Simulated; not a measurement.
**OH₃Cl (R3m): the band gap by level of theory**

All numbers come from a PAW code. (Simulation; spin polarisation is off.)

The cell is OH₃Cl (R3m) from a database structure; cell and atoms were relaxed with r2SCAN+rVV10. The symmetry is R3m (No. 160, trigonal); conventional cell a = 4.827 Å, c = 8.074 Å, 10.86 Å³ an atom. Around H lie 1 O at 1.01 Å and 1 Cl at 1.93 Å; around Cl lie 3 H at 1.93 Å; around O lie 3 H at 1.01 Å.

On this one geometry the levels give:
```
   level       k mesh  gap (eV)    kind  edges  least direct gap (eV)       rough cost
     LDA        8×8×8      5.02  direct      Γ                   5.02   7 core-seconds
     PBE        8×8×8      5.40  direct      Γ                   5.40  10 core-seconds
  r2SCAN        8×8×8      6.00  direct      Γ                   6.00  19 core-seconds
   HSE06        4×4×4      6.83  direct      Γ                   6.83  50 core-seconds
DDH-PBE0        4×4×4      8.77  direct      Γ                   8.77  70 core-seconds
    PBE0        4×4×4      7.57  direct      Γ                   7.57  50 core-seconds
 LC-ωPBE  4×4×4 alone     12.41  direct      Γ                  12.41  28 core-seconds
```
PBE: smearing of 0.02 eV; the others have fixed occupations.
Wave cutoffs: 420 eV, 500 eV (r2SCAN).
A mesh marked alone had no extra points solved.
Costs come from shared machines and give only the order; PBE's includes the band path. The runs had 4 threads of Arm Neoverse V1, with other jobs on the host.

HSE06 gives a direct gap of 6.83 eV at Γ. With r2SCAN, at Γ the top three valence levels group as 1+2 from the top, spread over 491 meV.

r2SCAN covers 42 % of the step from PBE to HSE06, while HSE06 needs about 2.7 times r2SCAN's rough cost (on a coarser mesh). Among these functionals the gap stays direct.

r2SCAN (ground state on 6×6×6): The clamped-ion dielectric constant comes out as 2.65 along x and y, 2.26 along z. Born charges, averaged over directions: H +0.82, Cl -1.13, O -1.32 e. PBE (ground state on 6×6×6): The electronic dielectric tensor ε∞ is 2.73 along x and y, 2.31 along z. Born charges, averaged over directions: H +0.81, Cl -1.11, O -1.31 e.

The splittings at Γ are without spin-orbit coupling, which regroups them where it is of like size.
